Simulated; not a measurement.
Two structures of SiS2 were relaxed with r2SCAN, without spin polarisation or spin-orbit coupling; one or both may be hypothetical. The fluorite (Fm-3m) cell is metallic, which makes its energy uncertain on these meshes, by up to tens of meV an atom.

- I-42d: space group I-42d (No. 122), tetragonal; a = 5.557 Å, c = 8.691 Å in the conventional setting, 22.36 Å³ an atom. Around Si lie 4 S at 2.14 Å; around S lie 2 Si at 2.14 Å.
- fluorite (Fm-3m): it is cubic, Fm-3m (No. 225); a = 5.894 Å in the conventional setting, 17.06 Å³ an atom. Si is surrounded by 8 S at 2.55 Å; S is surrounded by 4 Si at 2.55 Å.

The second lies 1257 meV an atom above the first.

Which of the two does pressure favour?
The denser one, fluorite (Fm-3m): its volume is smaller by 22.36 − 17.06 = 5.30 Å³ an atom (23.7 %), so its enthalpy H = E + PV rises more slowly.

Estimate the pressure at which their enthalpies meet, taking both as rigid.
P ≈ ΔE/ΔV = 1257 meV/5.30 Å³ = 237.2 meV/Å³, and 1 meV/Å³ is 0.16022 GPa: P ≈ 38.0 GPa. It is an estimate: the open phase usually compresses more, which shrinks ΔV and raises the pressure, and barriers, vibrations and other phases are left out.

What does the energy difference amount to in temperature?
ΔE/k_B = 1257/0.08617 = 14587 K, or 48.6 times k_B T at 300 K (a scale, not a transition temperature); as a molar quantity, 121.3 kJ per mole of atoms.

Time and hardware: 9 timed runs behind this (inputs of 3 to 6 atoms) took 0.64 s to 1.7 min of wall time each (median 9.7 s), on 2 threads of AMD EPYC 7R13 (Zen 3) or Intel Xeon 6975P-C (Granite Rapids). Among them: r2SCAN single point (2 runs), 1.2 to 11 s each; r2SCAN relaxation (2 runs), 2.5 to 41 s each. This isn't a like-for-like benchmark. The hosts were shared, and the program was a development build.
